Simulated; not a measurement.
CaTl (space group Pm-3m) relaxed with several functionals (plane waves to 420 eV, scalar-relativistic PAW, no spin-orbit coupling, symmetry kept). The database cell has 28.47 Å³/atom; its temperature or method isn't stated, so the comparison with it is no error of the functional. No moments.

```tsv
functional	conventional cell	V (Å³/atom)	against the database cell (%)	gap on mesh (eV)	largest moment (μB)
PBE	a = 3.900 Å, b = 3.900 Å, c = 3.900 Å, α = 90.00°, β = 90.00°, γ = 90.00°	29.66	4.2	0.00	0.00
LDA	a = 3.753 Å, b = 3.753 Å, c = 3.753 Å, α = 90.00°, β = 90.00°, γ = 90.00°	26.43	-7.2	0.00	0.00
PBE+D3(BJ)	a = 3.827 Å, b = 3.827 Å, c = 3.827 Å, α = 90.00°, β = 90.00°, γ = 90.00°	28.03	-1.5	0.00	0.00
```

Run times: 3 of the runs behind this took 16 to 49 s of wall time each, on one thread of Arm Neoverse V2 or Intel Xeon at 2.5 GHz (Skylake/Cascade Lake). Shared hosts; development build.
